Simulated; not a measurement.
Li3Sb: 20 steps of 3.0 fs from 800 K

Theory: DFT, PBE, all-electron LAPW, scalar-relativistic.

Command: `dft run input.yaml --threads 2 --pin off --max-ram 6144MiB --backend cpu --events-out ev --progress --plain --runs-dir out` The run took 74 s on 2 threads of AMD EPYC 9R45 96-Core Processor (Zen 5), with other jobs on the host, peak memory 0.43 GiB.

```yaml
crystal:
  lattice:
    - [0.0, 3.2865, 3.2865]
    - [3.2865, 0.0, 3.2865]
    - [3.2865, 3.2865, 0.0]
  atoms:
    - { symbol: Li, position: [0.25, 0.25, 0.25] }
    - { symbol: Li, position: [0.75, 0.75, 0.75] }
    - { symbol: Li, position: [0.5, 0.5, 0.5] }
    - { symbol: Sb, position: [0.0, 0.0, 0.0] }
kpoints:
  mp_grid: { grid: [5, 5, 5] }
scf:
  occupations: { method: fermi_dirac, width: 0.08 }
hamiltonian:
  xc: pbe
  pseudopotentials: { kind: all_electron, lapw: { basis_error: 0.001 } }
output:
  forces: true
  stress: true
md:
  timestep: 3.0
  n_steps: 20
  ensemble: nve
  temperature: 800
  initial_velocities: maxwell_boltzmann
  seed: 900555
```

No spin–orbit coupling, which matters for the heavy atoms here.

The cell comes from COD entry 1537886, which wasn't checked; take it as a given geometry. It is an old determination, and later ones may differ.

Each frame lists Cartesian positions (Å) and forces (eV/Å). Free energies count from the first step, -176984.8030 eV.

Step 0 (t = 0.0 fs): E = 0.0 meV, T = 800 K, conserved energy 0.0 meV

```
Li    1.6433    1.6433    1.6433     0.000   0.000   0.000
Li    4.9298    4.9298    4.9298     0.000   0.000   0.000
Li    3.2865    3.2865    3.2865     0.000   0.000   0.000
Sb    0.0000    0.0000    0.0000     0.000   0.000   0.000
```

Step 1 (t = 3.0 fs): E = +9.6 meV, T = 775 K, conserved energy 0.0 meV

```
Li    1.6551    1.6693    1.6642    -0.038  -0.080  -0.068
Li    4.9029    4.8701    4.9528     0.068   0.151  -0.080
Li    3.2811    3.2785    3.2480     0.004  -0.009   0.066
Sb    0.0012    0.0024   -0.0003    -0.035  -0.061   0.082
```

Step 2 (t = 6.0 fs): E = +37.8 meV, T = 703 K, conserved energy +0.2 meV

```
Li    1.6664    1.6944    1.6842    -0.076  -0.161  -0.135
Li    4.8769    4.8124    4.9749     0.140   0.301  -0.169
Li    3.2757    3.2703    3.2104     0.023  -0.011   0.130
Sb    0.0023    0.0047   -0.0006    -0.087  -0.129   0.175
```

Step 3 (t = 9.0 fs): E = +81.6 meV, T = 591 K, conserved energy +0.5 meV

```
Li    1.6768    1.7175    1.7026    -0.113  -0.241  -0.198
Li    4.8527    4.7584    4.9949     0.213   0.447  -0.265
Li    3.2706    3.2620    3.1744     0.053  -0.007   0.191
Sb    0.0034    0.0069   -0.0007    -0.153  -0.200   0.273
```

Step 4 (t = 12.0 fs): E = +135.8 meV, T = 453 K, conserved energy +0.9 meV

```
Li    1.6858    1.7376    1.7185    -0.148  -0.317  -0.255
Li    4.8311    4.7101    5.0116     0.284   0.584  -0.363
Li    3.2661    3.2537    3.1408     0.091   0.002   0.248
Sb    0.0044    0.0090   -0.0006    -0.227  -0.269   0.370
```

Step 5 (t = 15.0 fs): E = +192.6 meV, T = 308 K, conserved energy +1.5 meV

```
Li    1.6930    1.7536    1.7311    -0.180  -0.385  -0.304
Li    4.8130    4.6690    5.0237     0.348   0.704  -0.452
Li    3.2628    3.2453    3.1103     0.131   0.013   0.298
Sb    0.0052    0.0109   -0.0003    -0.299  -0.333   0.458
```

Step 6 (t = 18.0 fs): E = +242.9 meV, T = 179 K, conserved energy +2.0 meV

```
Li    1.6978    1.7649    1.7400    -0.205  -0.439  -0.342
Li    4.7994    4.6368    5.0302     0.397   0.798  -0.522
Li    3.2612    3.2371    3.0835     0.166   0.025   0.340
Sb    0.0058    0.0126    0.0003    -0.358  -0.383   0.524
```

Step 7 (t = 21.0 fs): E = +278.0 meV, T = 90 K, conserved energy +2.4 meV

```
Li    1.7002    1.7707    1.7446    -0.223  -0.474  -0.367
Li    4.7907    4.6145    5.0301     0.425   0.856  -0.562
Li    3.2616    3.2293    3.0609     0.190   0.034   0.370
Sb    0.0061    0.0140    0.0014    -0.393  -0.417   0.559
```

Step 8 (t = 24.0 fs): E = +291.5 meV, T = 56 K, conserved energy +2.6 meV

```
Li    1.6997    1.7705    1.7446    -0.231  -0.485  -0.377
Li    4.7873    4.6030    5.0230     0.427   0.874  -0.565
Li    3.2644    3.2218    3.0430     0.200   0.041   0.388
Sb    0.0062    0.0151    0.0028    -0.396  -0.430   0.554
```

Step 9 (t = 27.0 fs): E = +281.5 meV, T = 81 K, conserved energy +2.4 meV

```
Li    1.6963    1.7643    1.7399    -0.228  -0.471  -0.372
Li    4.7893    4.6023    5.0088     0.403   0.852  -0.528
Li    3.2697    3.2149    3.0300     0.194   0.043   0.391
Sb    0.0059    0.0158    0.0046    -0.368  -0.423   0.509
```

Step 10 (t = 30.0 fs): E = +251.2 meV, T = 158 K, conserved energy +1.9 meV

```
Li    1.6901    1.7522    1.7306    -0.213  -0.433  -0.353
Li    4.7963    4.6124    4.9880     0.357   0.794  -0.454
Li    3.2774    3.2085    3.0218     0.171   0.040   0.380
Sb    0.0055    0.0163    0.0068    -0.314  -0.401   0.428
```

Step 11 (t = 33.0 fs): E = +207.2 meV, T = 270 K, conserved energy +1.4 meV

```
Li    1.6813    1.7347    1.7168    -0.186  -0.372  -0.321
Li    4.8077    4.6324    4.9616     0.296   0.708  -0.354
Li    3.2873    3.2026    3.0184     0.134   0.034   0.357
Sb    0.0047    0.0165    0.0093    -0.244  -0.370   0.318
```

Step 12 (t = 36.0 fs): E = +158.3 meV, T = 395 K, conserved energy +0.9 meV

```
Li    1.6700    1.7125    1.6990    -0.147  -0.295  -0.277
Li    4.8229    4.6612    4.9307     0.230   0.605  -0.237
Li    3.2988    3.1971    3.0195     0.088   0.026   0.323
Sb    0.0039    0.0165    0.0120    -0.171  -0.335   0.191
```

Step 13 (t = 39.0 fs):

```
Li    1.6570    1.6866    1.6777
Li    4.8410    4.6976    4.8969
Li    3.3115    3.1919    3.0246
Sb    0.0029    0.0162    0.0148
```

Step 14 (t = 42.0 fs): E = +76.7 meV, T = 603 K, conserved energy +0.3 meV

```
Li    1.6427    1.6581    1.6537    -0.037  -0.114  -0.161
Li    4.8611    4.7402    4.8616     0.109   0.376   0.002
Li    3.3246    3.1870    3.0332    -0.010   0.012   0.238
Sb    0.0018    0.0156    0.0177    -0.062  -0.274  -0.079
```

Step 15 (t = 45.0 fs): E = +54.7 meV, T = 660 K, conserved energy +0.2 meV

```
Li    1.6280    1.6282    1.6276     0.029  -0.019  -0.092
Li    4.8826    4.7875    4.8263     0.063   0.259   0.111
Li    3.3376    3.1822    3.0448    -0.051   0.011   0.190
Sb    0.0006    0.0149    0.0206    -0.041  -0.251  -0.209
```

Step 16 (t = 48.0 fs): E = +48.4 meV, T = 676 K, conserved energy +0.2 meV

```
Li    1.6136    1.5980    1.6004     0.100   0.076  -0.017
Li    4.9049    4.8380    4.7924     0.027   0.142   0.206
Li    3.3499    3.1776    3.0588    -0.082   0.015   0.141
Sb   -0.0005    0.0140    0.0233    -0.046  -0.233  -0.331
```

Step 17 (t = 51.0 fs): E = +57.3 meV, T = 654 K, conserved energy +0.4 meV

```
Li    1.6005    1.5688    1.5729     0.172   0.166   0.062
Li    4.9275    4.8903    4.7611     0.002   0.025   0.287
Li    3.3613    3.1731    3.0745    -0.101   0.026   0.093
Sb   -0.0017    0.0130    0.0257    -0.074  -0.218  -0.442
```

Step 18 (t = 54.0 fs): E = +79.4 meV, T = 597 K, conserved energy +0.6 meV

```
Li    1.5896    1.5417    1.5463     0.241   0.251   0.141
Li    4.9502    4.9429    4.7334    -0.015  -0.091   0.355
Li    3.3713    3.1690    3.0914    -0.106   0.044   0.045
Sb   -0.0029    0.0117    0.0278    -0.120  -0.204  -0.541
```

Step 19 (t = 57.0 fs): E = +111.3 meV, T = 516 K, conserved energy +0.9 meV

```
Li    1.5816    1.5178    1.5214     0.302   0.328   0.217
Li    4.9726    4.9944    4.7102    -0.028  -0.207   0.408
Li    3.3801    3.1654    3.1089    -0.099   0.067  -0.002
Sb   -0.0043    0.0104    0.0296    -0.175  -0.188  -0.623
```

Step 20 (t = 60.0 fs): E = +148.3 meV, T = 421 K, conserved energy +1.2 meV

```
Li    1.5775    1.4979    1.4992     0.350   0.393   0.285
Li    4.9947    5.0433    4.6920    -0.040  -0.318   0.448
Li    3.3876    3.1626    3.1264    -0.082   0.094  -0.047
Sb   -0.0057    0.0089    0.0309    -0.228  -0.169  -0.686
```

Give the energy and forces of step 13.

E = +112.6 meV, T = 512 K, conserved energy +0.5 meV
```
Li    1.6570    1.6866    1.6777    -0.097  -0.208  -0.223
Li    4.8410    4.6976    4.8969     0.166   0.492  -0.115
Li    3.3115    3.1919    3.0246     0.038   0.018   0.283
Sb    0.0029    0.0162    0.0148    -0.108  -0.302   0.056
```

What is the mean temperature over the last 11 frames?

497 K; so short a run of so small a cell isn't equilibrated.
